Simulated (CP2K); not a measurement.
TiAs:

```
CELL_PARAMETERS angstrom
3.68019 0.00000 0.00000
-1.84009 3.18714 0.00000
0.00000 0.00000 6.02367
ATOMIC_POSITIONS crystal
As 0.33333 0.66667 0.25000
As 0.66667 0.33333 0.75000
Ti 0.00000 0.00000 0.00000
Ti 0.00000 0.00000 0.50000
```

The cell is a database's computed one.

Base run:

| Quantity | Value |
| --- | --- |
| Program | CP2K 2026.2 |
| Functional | TASK |
| Potentials or basis | POTENTIAL_UZH As GTH-SCAN-q5, Ti GTH-SCAN-q12; TZVP-MOLOPT-SCAN-GTH basis |
| Density cutoff | 9184 eV |
| k mesh | 8 × 8 × 5 |
| Occupations | fermi-dirac, width 0.0259 eV |
| Spin | no spin polarisation |

Its results: band gap on the k mesh none (metal or under the smearing width); pressure 4.4 GPa.

Task: The run is repeated on the same cell with these changes: functional from TASK to r2SCAN; occupations from fermi-dirac, width 0.0259 eV to fermi-dirac, width 0.01 eV. What comes out?

Result: Band gap on the k mesh none (metal or under the smearing width); pressure -0.7 GPa.

Caveats: the basis of atomic orbitals isn't converged, which shifts pressures, moduli and gaps; the potentials were made for another functional, which shifts forces and pressure (some runs).

Not every run made on this cell is shown here.

Wall-clock times with 4 atoms in the input: r2SCAN band structure, 1.8 min; TASK band structure, 2.1 min. They ran on 3 MPI ranks of Arm Neoverse V1. Launch command: `OMP_NUM_THREADS=1 mpirun -n 3 cp2k.psmp -i tias_bands.inp -o tias_bands.out`. The times give a sense of scale, and aren't a controlled comparison. The hosts were shared with other jobs, which can slow a run.
